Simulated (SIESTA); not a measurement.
The system is MnAu2.

```xyz
3
Lattice="-1.6815 1.6815 4.2960 1.6815 -1.6815 4.2960 1.6815 1.6815 -4.2960" Properties=species:S:1:pos:R:3 pbc="T T T"
Au    0.0000    0.0000    5.5848
Au    0.0000    0.0000    3.0072
Mn    0.0000    0.0000    0.0000
```

```yaml
Program: SIESTA 5.4.2
Task: relaxation of cell and atoms
Functional: PBEsol
Potentials_or_basis: PseudoDojo 0.4 standard (PBEsol files)
Basis: DZP (energy shift 0.003 Ry; two zetas on semicore shells)
Grid_cutoff: 800 Ry
Energy_shift: 0.003 Ry
k_mesh: 8 × 8 × 8
Occupations: fermi-dirac, width 0.05 eV
Spin: collinear spin, ferromagnetic start
Starting_moments: "[0.0, 0.0, 4.0] μB"
```

At the start: pressure 2.1 GPa; volume 16.20 Å³/atom.

Task: How do energy, volume and symmetry change on relaxing?

Result: Over 12 steps the energy falls by 73.0 meV/atom and the volume is 16.09 Å³/atom (-0.6 %); space group I4/mmm (No. 139, to 0.05 Å); moment 3.96 μB per cell.

The path:
```
step  energy change (eV)  largest force (eV/Å)  pressure (GPa)  volume (Å³)
   1              0.0000                2.3518            2.06        48.59
   2             -0.2055                0.3621           -0.93        48.66
   3             -0.2110                0.1882           -0.89        48.63
   4             -0.2120                0.1706           -0.77        48.59
   5             -0.2168                0.1429            0.88        48.02
   6             -0.2167                0.1514            0.87        48.02
   7             -0.2184                0.0717           -0.53        48.44
   8             -0.2169                0.1617           -0.71        48.49
   9             -0.2189                0.0200           -0.27        48.35
  10             -0.2189                0.0308           -0.11        48.31
  11             -0.2191                0.0260            0.16        48.22
  12             -0.2191                0.0025           -0.03        48.27
```

Final structure:
```xyz
3
Lattice="-1.6647 1.6647 4.3557 1.6647 -1.6647 4.3557 1.6644 1.6644 -4.3557" Properties=species:S:1:pos:R:3 pbc="T T T"
Au   -0.0001   -0.0001    5.7539
Au    0.0001    0.0001    2.9575
Mn    0.0000    0.0000    0.0000
```

Caveat: short orbitals over semicore shells can move pressures by several GPa; the basis of atomic orbitals isn't converged, which shifts pressures, moduli and gaps.

The PBEsol cell relaxation behind this (3 atoms in its input) took 15 min on one thread of Arm Neoverse V2. Launch command: `siesta MnAu2.fdf > MnAu2.out 2>&1`. The host was shared, so the time is rough.
